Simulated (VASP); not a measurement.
Here is a VASP 6.6.1 calculation.

Contents of INCAR:

```
SYSTEM = InSb
ALGO = Normal
EDIFF = 1E-7
EDIFFG = -0.005
ENCUT = 520
GGA = PE
IBRION = 2
ISIF = 3
ISMEAR = 0
LASPH = .TRUE.
LCHARG = .FALSE.
LREAL = .FALSE.
LWAVE = .FALSE.
NELM = 120
NSW = 60
POTIM = 0.3
PREC = Accurate
SIGMA = 0.1
```

File KPOINTS:

```
k-points
0
G
  15 8 14
  0 0 0
```

File POSCAR:

```
InSb                                    
1.0
    3.0504026710      0.0000000000      0.0000000000
    0.0000000000      6.1054730242      0.0000000000
    0.0000000000      0.0000000000      3.1556612512
  In              Sb            
     1     1
Direct
     0.0000000000000000    0.0000000000000000    0.0038872606855848
     0.0000000000000000    0.5000000000000000    0.7461127393144151
```

Potentials or basis: VASP PAW PBE potentials, release 64 (In_d, Sb).

Launch:

```bash
$ cat potpaw_PBE.64/In_d/POTCAR potpaw_PBE.64/Sb/POTCAR > POTCAR
$ mpirun -np 1 vasp_std > vasp.out
```

Predict the relaxed volume.

29.38 Å³/atom.

What does it give for the band gap on the k mesh?

None (metal or under the smearing width).

Estimate the space group after relaxing (to 0.05 Å).

Pmm2 (No. 25).

Estimate the relaxed cell.

a = 3.052 Å, b = 6.106 Å, c = 3.154 Å, α = 90.00°, β = 90.00°, γ = 90.00°.

Final structure:
```
In Sb
1.0
     3.05157    0.00000    0.00000
     0.00000    6.10590    0.00000
     0.00000    0.00000    3.15383
In Sb
1 1
Direct
  0.00000 0.00000 0.00394
  0.00000 0.50000 0.74606
```

Spin-orbit coupling is left out, which matters for the levels of Sb.

The PBE cell relaxation behind this (2 atoms in its input) took 2.4 min (wall time) on one MPI rank of Intel Xeon Platinum 8488C (Sapphire Rapids). The host was shared, so the time is rough.
